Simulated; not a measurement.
SiC: strain energy, fitted

SiC, P6_3mc, a = 3.075 Å, c = 5.048 Å. The compound has several low-lying forms, and this is one of them. The program: r2SCAN, PAW, 500 eV, Γ-centred 12×12×6 mesh on 4 atoms, Gaussian smearing 0.02 eV; no spin polarisation. Series: strain along c alone, the other axes held, atoms relaxed; x is the strain in per cent. y is the free energy over the unstrained cell, V0 = 10.337 Å³/atom.

```tsv
x (%)	y (meV/atom)
-6.0	?
-4.0	31.16
-2.0	7.60
0.0	0.00
2.0	7.21
4.0	27.85
6.0	60.35
```

Q: Fit y = c2 x² + c3 x³ to the other rows, turn c2 into a modulus, and predict the missing energy.

A: Least squares on the rows shown. y = 1.8410 x² − 0.027196 x³. In eV per unit strain² c2 is 18.41; this is C33 with relaxed ions (E = ½ C33 V0 ε²): 2 × 18.41 × 160.2 / (10.337) = 571 GPa. At x = -6.0 the fit asked for gives 72.15 meV/atom. The run gave 71.55 meV/atom, so the fit is 0.60 meV/atom too high, 0.84 % of the span of the series, against an rms of 0.07 meV/atom on the fitted rows. The row lies outside the fitted range. With a term in x⁴ added, a fit to the same known rows predicts 71.51 meV/atom, so most of the miss is curvature that the known rows already hold.

Cost: 7 runs of about 3 core-minutes in all, on Intel Xeon Platinum 8375C (Ice Lake) (shared hosts).